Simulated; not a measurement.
# LuAl2Ge2 (P-3m1): a single-point run

The task is a single-point run on LuAl2Ge2 (P-3m1). The structure is shown as the input types it.

Computed with an electronic-structure code (DFT PBE, scalar-relativistic, plane waves, PAW, unless a step's input says otherwise).

1 further run of the same task is left out (set aside as unsound or not needed).

## Step 1: The starting structure

Symmetry: P-3m1, No. 164, trigonal system. The conventional cell has a = 4.281 Å, b = 4.281 Å, c = 6.440 Å, α = 90.00°, β = 90.00°, γ = 120.00°. Around Lu (site symmetry -3m) lie 6 Ge at 2.96 Å and 6 Al at 3.34 Å. Al (site symmetry 3m) is surrounded by 4 Ge at 2.55 to 2.57 Å. Ge (site symmetry 3m) is surrounded by 4 Al at 2.55 to 2.57 Å.

As a file:

```xyz
5
Lattice="4.2814 0.0000 0.0000 -2.1407 3.7078 0.0000 0.0000 0.0000 6.4396" Properties=species:S:1:pos:R:3 pbc="T T T"
Lu    0.0000    0.0000    0.0000
Al    0.0000    2.4719    4.1917
Al    2.1407    1.2359    2.2479
Ge    0.0000    2.4719    1.6196
Ge    2.1407    1.2359    4.8200
```

## Step 2: The run

The input, input.yaml:

```yaml
crystal:
  lattice:
    - [4.281388164008, 0.0, 0.0]
    - [-2.140694082004, 3.707790913493, 0.0]
    - [0.0, 0.0, 6.439622628]
  atoms:
    - { symbol: Lu, position: [0.0, 0.0, 0.0] }
    - { symbol: Al, position: [0.3333333333333, 0.6666666666667, 0.6509284961] }
    - { symbol: Al, position: [0.6666666666667, 0.3333333333333, 0.3490715039] }
    - { symbol: Ge, position: [0.3333333333333, 0.6666666666667, 0.2515100745] }
    - { symbol: Ge, position: [0.6666666666667, 0.3333333333333, 0.7484899255] }
basis:
  ecutwfc: 420
  ecutrho_ratio: 4
kpoints:
  mp_grid: { grid: [8, 8, 4] }
hamiltonian:
  xc: pbe
scf:
  occupations: { method: methfessel_paxton, width: 1.0 }
  max_iter: 80
output:
  forces: true
  stress: true
```

Command:

```console
$ dft run input.yaml --threads 4 --pin off --max-ram 8192MiB --backend cpu --events-out ev --progress --plain --runs-dir out
```

**Question.** How will this run end, and is anything wrong with its input?

The run converged and reported no error. That alone doesn't make the input a sound one.

Look at the input: scf.occupations.method is methfessel_paxton; scf.occupations.width is 1.0. Occupations are smeared over electronvolts, wider than many features of the bands.

To check: set scf.occupations.method to gaussian and scf.occupations.width to 0.05.

Run times: of two timed runs behind this (inputs of 5 atoms), the shorter took 0.8 s of wall time and the longer 11 s, on 4 threads of AMD EPYC 9R45 (Zen 5). For example: PBE single point, 11 s. The hosts were shared, so the times are rough. The program was a development build.
